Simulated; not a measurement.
TiPbO₃ single point

The input, for the program (plane waves, PAW):

```yaml
crystal:
  lattice:
    - [3.85946083, 0.0, 4.1075368]
    - [0.0, 3.85946083, 0.0]
    - [3.85946083, 0.0, -4.1075368]
  atoms:
    - { symbol: Ti, position: [0.01685, 0.0, 0.98315] }
    - { symbol: Ti, position: [0.51685, 0.0, 0.48315] }
    - { symbol: Pb, position: [0.0, 0.5, 0.5] }
    - { symbol: Pb, position: [0.5, 0.5, 0.0] }
    - { symbol: O, position: [0.3044, 0.0, 0.6956] }
    - { symbol: O, position: [0.8044, 0.0, 0.1956] }
    - { symbol: O, position: [0.30615, 0.0, 0.19385] }
    - { symbol: O, position: [0.80615, 0.0, 0.69385] }
    - { symbol: O, position: [0.05615, 0.5, 0.94385] }
    - { symbol: O, position: [0.55615, 0.5, 0.44385] }
  symmetry: { tolerance: 0.0003 }
kpoints:
  mp_grid: { grid: [5, 7, 5], shift: [0, 0, 0] }
  band_path:
    path:
      - [0.0, 0.0, 0.0]
      - [0.0, 0.5, 0.0]
      - [0.5, 0.5, 0.5]
      - [0.0, 0.0, 0.0]
      - [0.5, 0.0, -0.5]
      - [0.5, 0.5, -0.5]
      - [1.0, 0.5, 0.0]
      - [0.5, 0.0, -0.5]
      - [0.0, 0.5, 0.0]
      - [0.5, 0.5, -0.5]
      - [0.5, 0.5, 0.5]
    npoints: 6
magnetization:
  spin_polarized: false
scf:
  occupations: { method: fermi_dirac }
  lower_state_search: "off"
  max_iter: 200
hamiltonian:
  pseudopotentials: { kind: paw }
  xc: pbe
  hubbard:
    projectors: all-electron-ortho-atomic
    sites: [{ species: Ti, l: d, u_eff: 1.18 }]
basis:
  ecutwfc: 420
  fft_grid_basis: typed
output:
  forces: true
  stress: true
  eigenvalues: true
  populations: true
  elf: true
  write_potential: true
  volumetric_format: npy
  dos:
    e_range: [-12, 8]
    de: 0.05
    projected: { site_lists: { O: [O], Pb: [Pb], Ti: [Ti] } }
checkpoint:
  read: saved_state
```

The run starts from an earlier solution of this cell. 

Parts of the output:

```
Ti: projections on atomic orbitals take those of the free atom [Ne] 3s2 3p6 3d2 4s2, of charge +0.00 (hamiltonian.pseudopotentials.projection_atoms); the dataset's partial waves leave at most 4.1e-7 of an orbital's norm unspanned inside its sphere
Pb: projections on atomic orbitals take those of the free atom [Xe 4f14] 5d10 6s2 6p2, of charge +0.00 (hamiltonian.pseudopotentials.projection_atoms); the dataset's partial waves leave at most 2.1e-5 of an orbital's norm unspanned inside its sphere
O: projections on atomic orbitals take those of the free atom [He] 2s2 2p4, of charge +0.00 (hamiltonian.pseudopotentials.projection_atoms); the dataset's partial waves leave at most 1.9e-8 of an orbital's norm unspanned inside its sphere
Pseudopotentials: kind: paw
Pseudopotential: Ti, paw, valence charge 12, recommended cutoff 420 eV (normal), Ti.paw
Pseudopotential: Pb, paw, valence charge 14, recommended cutoff 420 eV (normal), Pb.paw
Pseudopotential: O, paw, valence charge 6, recommended cutoff 420 eV (normal), O.paw
Functional definition: PBE
  exchange = pbe_x(kappa = kappa, mu = beta*pi^2/3)
  correlation = pbe_c(beta = beta)
Crystal: 10 atoms, lattice volume = 122.367 Å³
Basis set: ecut = 420 eV, 2385 PW (Γ), exchange–correlation on 80×54×80 points (8 copies of the dense FFT grid, shifted against one another)
Bands: 54, of which v1, the nominal top of the filled ones, is band 44 counted from 1 (43 counted from 0)
Symmetry: 8 space group operations
Space group: P4mm (ITA 99), of the structure as read, at distance tolerance 1.5e-3 Å
k-points: 36 of 175 (time reversal used)
Initial density: read from a saved state, or passed on in memory by an earlier SCF of this step, an earlier step, the calling program or the single point that the run made first
Functional: x = pbe(κ = 0.804, μ = 0.2195), c = pbe(β = 0.0667)
SCF iter   1: F=—  Δρ=3.51e-3  dr2=2.14e-3
SCF iter   2: F=—  Δρ=1.86e-3  dr2=5.16e-4
SCF iter   3: F=—  Δρ=9.33e-4  dr2=1.43e-4
SCF iter   4: F=—  Δρ=6.60e-5  dr2=4.93e-6
SCF iter   5: F=—  Δρ=3.59e-5  dr2=1.01e-6
SCF iter   6: F=-32222.6322 eV  Δρ=8.82e-6  dr2=8.41e-8
Free energy (F): -32222.6322 eV
Harris-Foulkes:  -32222.6322 eV  (|F-HF|=2.01e-8)
Internal energy: -32222.6322 eV  (E = F + TS)
E sigma→0 (E₀):  -32222.6322 eV
Entropy (-TS):    0.0000 eV (-0.001 meV/atom)
Fermi energy:    11.9135 eV
--- Forces (eV/Å), atoms counted from 1 ---
  atom   1  Ti     0.0000     0.0000     0.6386
  atom   2  Ti     0.0000     0.0000     0.6386
  atom   3  Pb     0.0000     0.0000     0.1765
  atom   4  Pb     0.0000     0.0000     0.1765
  atom   5  O      0.0000     0.0000    -0.8891
  atom   6  O      0.0000     0.0000    -0.8891
  atom   7  O      0.0000     0.0000     0.0371
  atom   8  O      0.0000     0.0000     0.0371
  atom   9  O      0.0000     0.0000     0.0370
  atom  10  O      0.0000     0.0000     0.0370
--- Stress (GPa, compression-positive) ---
       10.8170       0.0000       0.0000
        0.0000      10.8175       0.0000
        0.0000       0.0000      12.7616
  P = ⅓ Tr σ = 11.4654 GPa (114.654 kbar)
--- Löwdin populations: 10 sites ---
  site symbol       q [e]
     0     Ti     10.6795
     1     Ti     10.6795
     2     Pb     13.0577
     3     Pb     13.0577
     4      O      6.6500
     5      O      6.6500
     6      O      6.7247
     7      O      6.7247
     8      O      6.7247
     9      O      6.7247
  spilling = 0.0037 (of n_electrons = 88.0000)
```

Total energies depend on the potentials used, so only differences within one code and one set of settings carry meaning.

Origin: a database entry at a rescaled volume. Caveats: atoms or cell far from equilibrium.

Run time: the run behind this (10 atoms in its input) took 69 s on one thread (processor not recorded). The program was a development build.
